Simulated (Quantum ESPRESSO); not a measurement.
# SnSb (Stistaite) in Quantum ESPRESSO: convergence with smearing width

SnSb (Stistaite):

```xyz
2
Lattice="2.1534 1.2433 3.5737 -2.1534 1.2433 3.5737 0.0000 -2.4865 3.5737" Properties=species:S:1:pos:R:3 pbc="T T T"
Sb    0.0000    0.0000    5.3606
Sn    0.0000    0.0000    0.0000
```

| Item | Value |
| --- | --- |
| Program | Quantum ESPRESSO 7.5 |
| Task | single point |
| Functional | PBE |
| Potentials or basis | SPMS 1.0 PBE |
| Cutoff | 952 eV |
| Density cutoff | 3810 eV |
| k mesh | 8 × 8 × 8 |
| Occupations | fermi-dirac, width 0.5 eV |
| Spin | no spin polarisation |

These are the settings of the first run; the series varies smearing width, with any setting tied to it.

Hardware: 1 thread of Intel(R) Xeon(R) Processor @ 2.70GHz, on a shared host.

Task: The values tried are 0.5 eV, 0.3 eV, 0.2 eV, 0.136 eV, 0.1 eV, 0.05 eV, 0.025 eV, 0.01 eV, loosest first. From which on does the pressure stay within 0.1 GPa of the tightest run that finished?

Result: From 0.05 eV on.

| smearing width | energy less the tightest run, at zero smearing (meV/atom) | pressure (GPa) | SCF cycles | CPU time (s) | peak memory (GiB) |
| --- | --- | --- | --- | --- | --- |
| 0.5 eV | 0.36 | 3.31 | 8 | 90 | 0.16 |
| 0.3 eV | 0.48 | 2.43 | 8 | 83 | 0.16 |
| 0.2 eV | 1.96 | 2.13 | 8 | 80 | 0.16 |
| 0.136 eV | 2.33 | 1.99 | 8 | 78 | 0.16 |
| 0.1 eV | 1.91 | 1.92 | 8 | 87 | 0.16 |
| 0.05 eV | 0.57 | 1.84 | 8 | 82 | 0.16 |
| 0.025 eV | 0.07 | 1.81 | 8 | 120 | 0.16 |
| 0.01 eV | 0.00 | 1.81 | 8 | 82 | 0.16 |

Against the tightest run, the energy stays within 1 meV/atom from 0.05 eV on. Narrower smearing needs a denser k mesh, so at a fixed mesh the narrowest width isn't the most accurate. The tightest run that finished is the yardstick and may itself not be fully converged.

Spin-orbit coupling is left out, which matters for the levels of Sb.
